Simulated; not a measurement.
# Lattice dynamics at Γ of La3TaO7 (Cmmm)

Perturbation theory with PBEsol in a PAW code on the PBEsol cell, ground state and force constants on a 4×4×6 mesh. The values are computed, spin-unpolarised, and not measurements.

It is orthorhombic, Cmmm (No. 65); a = 7.616 Å, b = 11.028 Å, c = 3.940 Å in the conventional setting, 15.04 Å³ an atom. La is surrounded by 8 O at 2.43–2.71 Å; La is surrounded by 6 O at 2.32–2.45 Å; Ta is surrounded by 6 O at 1.97–2.00 Å; O is surrounded by 2 Ta at 1.97 Å; O is surrounded by 1 Ta at 2.00 Å and 3 La at 2.45–2.71 Å; O is surrounded by 4 La at 2.32–2.43 Å.

```yaml
crystal:
  lattice:
    - [3.80793, -5.51414, 0.00000]
    - [3.80793, 5.51414, 0.00000]
    - [0.00000, 0.00000, 3.94023]
  atoms:
    - { symbol: La, position: [0.00000, 0.00000, 0.00000] }
    - { symbol: La, position: [0.50000, 0.00000, 0.50000] }
    - { symbol: La, position: [0.00000, 0.50000, 0.50000] }
    - { symbol: Ta, position: [0.50000, 0.50000, 0.00000] }
    - { symbol: O, position: [0.50000, 0.50000, 0.50000] }
    - { symbol: O, position: [0.43087, 0.18364, 0.00000] }
    - { symbol: O, position: [0.81636, 0.56913, 0.00000] }
    - { symbol: O, position: [0.56913, 0.81636, 0.00000] }
    - { symbol: O, position: [0.18364, 0.43087, 0.00000] }
    - { symbol: O, position: [0.12967, 0.87033, 0.50000] }
    - { symbol: O, position: [0.87033, 0.12967, 0.50000] }
```

Optical modes without the longitudinal term (negative means imaginary):

| ω (cm⁻¹) | degeneracy | IR intensity, summed over the level ((D/Å)²/amu) |
| --- | --- | --- |
| -76 | 1 | 10.23 |
| 29 | 1 | 0.27 |
| 51 | 1 | 23.28 |
| 66 | 1 | 4.07 |
| 74 | 1 | 0.14 |
| 80 | 1 | 0.00 |
| 120 | 1 | 0.05 |
| 120 | 1 | 0.01 |
| 159 | 1 | 13.05 |
| 170 | 1 | 0.00 |
| 227 | 1 | 0.79 |
| 233 | 1 | 89.72 |
| 235 | 1 | 0.02 |
| 264 | 1 | 50.66 |
| 280 | 1 | 15.31 |
| 284 | 1 | 2.60 |
| 287 | 1 | 51.01 |
| 292 | 1 | 0.00 |
| 296 | 1 | 0.00 |
| 355 | 1 | 0.00 |
| 370 | 1 | 0.00 |
| 371 | 1 | 0.00 |
| 396 | 1 | 8.74 |
| 427 | 1 | 24.84 |
| 442 | 1 | 0.00 |
| 458 | 1 | 16.89 |
| 496 | 1 | 0.00 |
| 592 | 1 | 24.24 |
| 618 | 1 | 0.00 |
| 703 | 1 | 0.00 |

One optical level at Γ is imaginary (76i cm⁻¹, printed negative): the cell isn't a minimum and would distort. Of the real levels 18 are infrared active, the strongest at 233 cm⁻¹.

The electronic dielectric tensor ε∞ is 4.75, 4.79 and 5.01 along x, y and z. Born charges, averaged over directions: La +4.10 to +4.31, Ta +7.36, O -3.08 to -2.80 e. The program notes that the ground state's band table doesn't vouch for all the bands that the response reads.

For comparison, on the r2SCAN cell the mean ε∞ is 4.41 with r2SCAN (ground state on 4×4×6; least gap 4.09 eV in its run on 4×4×6 and the special points).

Spin-orbit coupling is left out, which matters wherever the heavy atoms make up the band edges.

Cost: 7 timed runs behind this needed 7.7 to 81 s of wall time each (median 14 s), on one NVIDIA H100 GPU, with 2 threads of AMD EPYC 7R13 (Zen 3). For example: PBE band structure (11 atoms), 7.7 s; r2SCAN single point (11 atoms), 7.8 s; r2SCAN relaxation (11 atoms), 14 s; PBEsol relaxation (11 atoms), 14 s; PBE relaxation (11 atoms), 14 s; PBEsol phonon run, 72 s. Each time covers all that its run computed. The hosts were shared, so the times are rough. The program was a development build.
